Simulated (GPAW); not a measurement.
Input of a GPAW 26.7.0 run:

File run.py:

```python
from ase.dft.bandgap import bandgap
from ase.io import read, write
from ase.units import GPa
from gpaw import GPAW, PW

atoms = read('POSCAR')

calc = GPAW(mode=PW(600),
            xc='PBE',
            kpts={'size': (9, 9, 9), 'gamma': True},
            occupations={'name': 'methfessel-paxton', 'order': 0, 'width': 0.014},
            nbands=19,
            convergence={'density': 1e-05, 'energy': 1e-05},
            maxiter=150,
            txt='gpaw.txt')
atoms.calc = calc
energy = atoms.get_potential_energy()
forces = atoms.get_forces()
stress = atoms.get_stress()
calc.write('gs.gpw')
write('result.traj', atoms)
print(f'Energy: {energy:.6f} eV')
print('Forces (eV/A):')
print(forces.round(4))
print('Stress (GPa):', (stress / GPa).round(3))
print('Fermi level:', round(calc.get_fermi_level(), 4), 'eV')
print(f'Gap: {bandgap(calc)[0]:.4f} eV, direct: {bandgap(calc, direct=True)[0]:.4f} eV')
```

The input POSCAR:

```
ScS
1.0
    0.0000000000      2.5830000000      2.5830000000
    2.5830000000      0.0000000000      2.5830000000
    2.5830000000      2.5830000000      0.0000000000
Sc S
1 1
Direct
    0.5000000000      0.5000000000      0.5000000000
    0.0000000000      0.0000000000      0.0000000000
```

Potentials or basis: GPAW PAW data sets (gpaw-data 1.2.1), pw.

The run is started by

```sh
$ OMP_NUM_THREADS=1 python run.py
```

Question: Estimate the pressure.

Answer: 2.8 GPa.

Question: Predict the band gap on the k mesh.

Answer: None (metal or under the smearing width).

Timing: the PBE single point behind this (2 atoms in its input) took 13 s (wall time) on one thread of Arm Neoverse V2. The host was shared with other jobs, which can slow a run.
